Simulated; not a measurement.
The cell is COD entry 1537884, as deposited and not checked against the literature; nothing was relaxed. The listed cell was then made from it by scaling, straining or moving an atom.

LaTe: DFT, PBE, all-electron PAW with datasets made for the crystal, scalar-relativistic. What sets it apart from a plain run of this crystal: volume scaled by 0.9405.

Command: `dft run input.yaml --threads 1 --pin off --max-ram 2048MiB --backend cpu --events-out ev --progress --plain --runs-dir out` The run took about 14 s on 1 thread of a shared machine.

```yaml
crystal:
  lattice:
    - [0.0, 3.1460086003, 3.1460086003]
    - [3.1460086003, 0.0, 3.1460086003]
    - [3.1460086003, 3.1460086003, 0.0]
  atoms:
    - { symbol: La, position: [0.0, 0.0, 0.0] }
    - { symbol: Te, position: [0.5, 0.5, 0.5] }
kpoints:
  mp_grid: { grid: [10, 10, 10] }
scf:
  occupations: { method: fermi_dirac, width: 0.08 }
hamiltonian:
  xc: pbe
  pseudopotentials: { kind: all_electron, datasets: crystal }
output:
  forces: true
  stress: true
  eigenvalues: true
  efg: { contact_densities: true }
```

Output (standing set-up lines are left out):

```
Crystal: 2 atoms, lattice volume = 62.274 Å³
iter 1 solved again at ethr=4.72e-4 eV; its pass at ethr=1.00e-1 eV (dr2=1.27e-1 eV) is discarded
SCF iter   1: F=—  HF=-415995.671601 eV  |F-HF|=—  |Δ(HF+E_count)|=         —  Δρ=1.37e-2  dr2=1.31e-1  ethr=4.72e-4  ⟨swp⟩=4.4  Hψ=8000  notcnv=0
preconditioner: auto → Kerker (q_TF=auto, 2.374 Å⁻¹)  [metal: Δε(μ)=0.010 eV  Ē_g=12.534 eV  σ=0.080 eV  W_gap=0.03  n_scr=14 (ndim 8)  ℏωp=18.2 eV  f_vac=0.000  D(μ)=1.53/eV (n_scr^D=14)]
SCF iter   2: F=—  HF=-415995.655243 eV  |F-HF|=—  |Δ(HF+E_count)|=   1.64e-2  Δρ=8.94e-3  dr2=5.33e-2  ethr=4.72e-4  ⟨swp⟩=2.3  Hψ=2543  notcnv=0  defer=3
SCF iter   3: F=—  HF=-415995.653691 eV  |F-HF|=—  |Δ(HF+E_count)|=   1.55e-3  Δρ=3.21e-3  dr2=7.38e-3  ethr=1.98e-4  ⟨swp⟩=2.5  Hψ=3207  notcnv=0  defer=3
SCF iter   4: F=—  HF=-415995.654897 eV  |F-HF|=—  |Δ(HF+E_count)|=   1.21e-3  Δρ=1.05e-3  dr2=9.46e-4  ethr=2.73e-5  ⟨swp⟩=3.0  Hψ=2169  notcnv=0  defer=2
SCF iter   5: F=—  HF=-415995.654961 eV  |F-HF|=—  |Δ(HF+E_count)|=   6.46e-5  Δρ=4.71e-4  dr2=2.21e-4  ethr=3.50e-6  ⟨swp⟩=2.6  Hψ=2730  notcnv=0  defer=2
SCF iter   6: F=—  HF=-415995.654995 eV  |F-HF|=—  |Δ(HF+E_count)|=   3.39e-5  Δρ=1.68e-4  dr2=2.29e-5  ethr=8.20e-7  ⟨swp⟩=3.0  Hψ=2083  notcnv=0  defer=1
iter 7 solved again at ethr=8.22e-9 eV; its pass at ethr=8.48e-8 eV (dr2=2.22e-6 eV) is discarded
SCF iter   7: F=—  HF=-415995.654996 eV  |F-HF|=—  |Δ(HF+E_count)|=   9.10e-7  Δρ=5.58e-5  dr2=2.20e-6  ethr=8.22e-9  ⟨swp⟩=2.0  Hψ=4088  notcnv=0
SCF iter   8: F=—  HF=-415995.654997 eV  |F-HF|=—  |Δ(HF+E_count)|=   1.20e-6  Δρ=1.60e-5  dr2=2.15e-7  ethr=8.16e-9  ⟨swp⟩=3.0  Hψ=2095  notcnv=0
SCF iter   9: F=-415995.654997 eV  HF=-415995.654997 eV  |F-HF|=3.84e-8  |Δ(HF+E_count)|=   3.82e-8  Δρ=8.07e-6  dr2=4.39e-8  ethr=7.97e-10  ⟨swp⟩=3.5  Hψ=2412  notcnv=0
SCF 1 converged in 9 iterations: F = -415995.654999 eV  dr2 = 4.39e-8
  Residual-converged pass: ⟨swp⟩=4.0  Hψ=2751  notcnv=0  max |occ|·‖R‖ = 5.2e-6 eV (tolerance 5.3e-6 eV)  dr2=4.50e-8  dr2_onsite=5.23e-8  max |Δocc| = 3.7e-8
  greatest PAW one-centre occupation: 0.997 electrons in one spin orbital (limit 2), on the Te atom at site 1 (counted from 0), in its partial waves of l = 2
SCF converged after 9 iterations
Free energy (F): -415995.654999 eV
Harris-Foulkes:  -415995.654999 eV  (|F-HF|=3.84e-8)
Internal energy: -415995.625479 eV  (E = F + TS)
E sigma→0 (E₀):  -415995.640239 eV
Entropy (-TS):   -0.029520 eV (-14.760 meV/atom)
Past the cutoff: the bands carry plane waves up to 1.75 times it, of which those up to 1.5 times it add -0.000162 eV an atom, each by itself; the spheres take 0.000277 eV an atom off the energy for waves past 1.75 times it
By the cutoff:   a pressure is off by up to 0.006 GPa (1.2 times the spheres' own share and the shells' term, over an atom's volume, and 0.004 GPa: a bound that held against runs at twice the plane waves)
Past the cutoffs: a stress includes 0.0005 GPa for waves and charges beyond them, in addition to the slope of what the spheres take
In the spheres:  the bands' charges fall short by 6.4e-7 e at most (sound up to 1e-3)
Fermi energy:    15.356379 eV
--- Per-component energies (eV) ---
  The terms above E_closure are by the made datasets' own strengths, without shells solved beside the bands.
--- Forces (eV/Å), atoms counted from 1 ---
  atom   1  La    -0.00000000     0.00000000    -0.00000000
  atom   2  Te     0.00000000     0.00000000     0.00000000
  max |Σ_I F_I| component: 1.45e-29 eV/Å
--- Stress (GPa, compression-positive) ---
        6.249209       0.000000      -0.000000
       -0.000000       6.249209      -0.000000
        0.000000       0.000000       6.249209
  P = ⅓ Tr σ = 6.2492 GPa (62.492 kbar)
--- PAW observables at the nuclei: V_zz in 10²¹ V/m², potentials from the cell's mean, atoms counted from 1 ---
  atom   1  La V_zz =    +0.000000   η = 0.0000   by run symmetry: forbidden
            electrostatic potential = -9877.227596 V   contact ρ = 2246628.932435 e/Å³
  atom   2  Te V_zz =    +0.000000   η = 0.0000   by run symmetry: forbidden
            electrostatic potential = -8651.630188 V   contact ρ = 1468543.367458 e/Å³
--- Band table (eV; the first three rows and the last of 47) ---
  k-point 0: bands = ["-22.1063", "-22.1063", "-22.0790", "-22.0790", "-22.0790", "-17.8868", "-1.5717", "-1.5717", "-1.5717", "2.8768", "13.0685", "13.0685", "13.0685", "15.3102", "15.3102", "15.3102", "16.0541", "16.0541", "16.5348", "17.0781", "17.0781", "17.0781", "17.3939", "17.6166"]
  k-point 1: bands = ["-22.1063", "-22.1063", "-22.0790", "-22.0790", "-22.0790", "-17.8837", "-1.6440", "-1.5728", "-1.5728", "3.0059", "12.5944", "12.7850", "12.7850", "15.3425", "15.4471", "15.4471", "16.3308", "16.3308", "16.6571", "17.0797", "17.0931", "17.0931", "17.4464", "17.7859"]
  k-point 2: bands = ["-22.1064", "-22.1064", "-22.0789", "-22.0788", "-22.0788", "-17.8756", "-1.8196", "-1.5757", "-1.5757", "3.3396", "11.6680", "12.2386", "12.2386", "15.4231", "15.7906", "15.7906", "16.7110", "16.7110", "16.8535", "17.0837", "17.1452", "17.1452", "17.5251", "18.4700"]
  k-point 46: bands = ["-22.1099", "-22.1061", "-22.0788", "-22.0782", "-22.0776", "-17.8377", "-1.8742", "-1.8035", "-1.7893", "3.5729", "11.3374", "11.7929", "11.9601", "15.3226", "16.2852", "16.8238", "16.8529", "16.8870", "16.9944", "17.0363", "17.4947", "17.8587", "18.2104", "18.7684"]
```
